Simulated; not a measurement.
Crystal: TaSe2.

```
CELL_PARAMETERS angstrom
3.50985 0.00000 0.00000
-1.75492 3.03962 0.00000
0.00000 0.00000 6.59960
ATOMIC_POSITIONS crystal
Ta 0.00000 0.00000 0.00000
Se 0.33333 0.66667 0.24661
Se 0.66667 0.33333 0.75339
```

The cell is a database's computed one.

Base run:

```yaml
Program: an electronic-structure code
Functional: BLYP
Potentials_or_basis: built-in PAW
Cutoff: "420 eV (not typed: the program's choice for these potentials)"
k_mesh: 9 × 9 × 4
Occupations: fermi-dirac, width 0.05 eV
Spin: no spin polarisation
```

Its results: band gap on the k mesh none (metal or under the smearing width); pressure 6.1 GPa; largest force 0.551 eV/Å.

Task: After a change of settings the same cell gave: band gap on the k mesh none (metal or under the smearing width); pressure -0.2 GPa; largest force 0.009 eV/Å. Which change was it?
A. functional from BLYP to revPBE
B. functional from BLYP to r2SCAN; cutoff from 420 eV (not typed: the program's choice for these potentials) to 500 eV (not typed: the program's choice for these potentials)
C. functional from BLYP to PBE; occupations from fermi-dirac, width 0.05 eV to gaussian, width 0.015 eV

Result: B.

Caveats: spin-orbit coupling is left out, which moves the levels of the heavy elements; the PAW data sets come from PBE, with cores solved anew for the run's functional, which leaves a small shift of forces and pressure; this functional lacks dispersion, which binds the layers, so the pressure and a relaxed spacing across them are unreliable (some runs).

Wall times with 3 atoms in the input: PBE single point (4 runs), 1.6 to 1.7 s each; BLYP band structure, 3.9 s; revPBE band structure, 5.1 s; r2SCAN band structure, 7.7 s. They ran on 2 threads of Intel Xeon Platinum 8375C (Ice Lake). Launch command: `dft run input.yaml --threads 2 --pin off --max-ram 5632MiB --backend cpu --events-out ev --progress --plain --runs-dir out`. Each time covers all that its run computed. The hosts were shared with other jobs. The program was a development build.
